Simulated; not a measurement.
Input of a run:

The input input.yaml:

```yaml
crystal:
  lattice:
    - [4.85867, 0.0, 0.0]
    - [0.0, 4.85867, 0.0]
    - [0.0, 0.0, 4.85867]
  atoms:
    - { symbol: Pb, position: [-0.002129, -0.00155, -0.000832] }
    - { symbol: Yb, position: [0.493504, 0.500133, -0.001162], spin: 1.0 }
    - { symbol: Yb, position: [0.495873, 0.002563, 0.488708], spin: 1.0 }
    - { symbol: Yb, position: [0.004223, 0.500265, 0.498251], spin: 1.0 }
    - { symbol: O, position: [0.502003, 0.494429, 0.501358] }
hamiltonian:
  xc: pbe
  pseudopotentials: { kind: paw }
magnetization:
  spin_polarized: true
kpoints:
  mp_grid: { grid: [6, 6, 6] }
scf:
  occupations: { method: fermi_dirac, width: 0.05 }
output:
  forces: true
  stress: true
  eigenvalues: true
```

Potentials or basis: built-in PAW.

Run with:

```console
$ dft run input.yaml --threads 2 --pin off --max-ram 5120MiB --backend cpu --events-out ev --progress --plain --runs-dir out
```

What does it give for the pressure?

-0.6 GPa.

Predict the net moment.

0.00 μB per cell.

What does it give for the largest force?

0.254 eV/Å.

Predict the absolute moment.

0.00 μB per cell.

Forces on the atoms (eV/Å):
```
Pb  -0.005  0.010 -0.053
Yb   0.163 -0.003 -0.098
Yb   0.124 -0.109  0.193
Yb  -0.229 -0.005  0.036
O   -0.054  0.107 -0.079
```

Caveat: without U or exact exchange the f levels are misplaced, which can close gaps and shift moments and volumes; the starting moments weren't kept. The state reached can hang on the start; a lower one may exist.

The PBE single point behind this (5 atoms in its input) took 3.5 min of wall time on 2 threads of Arm Neoverse V1, with a peak memory of 1.1 GiB. The host was shared with other jobs. The program was a development build.
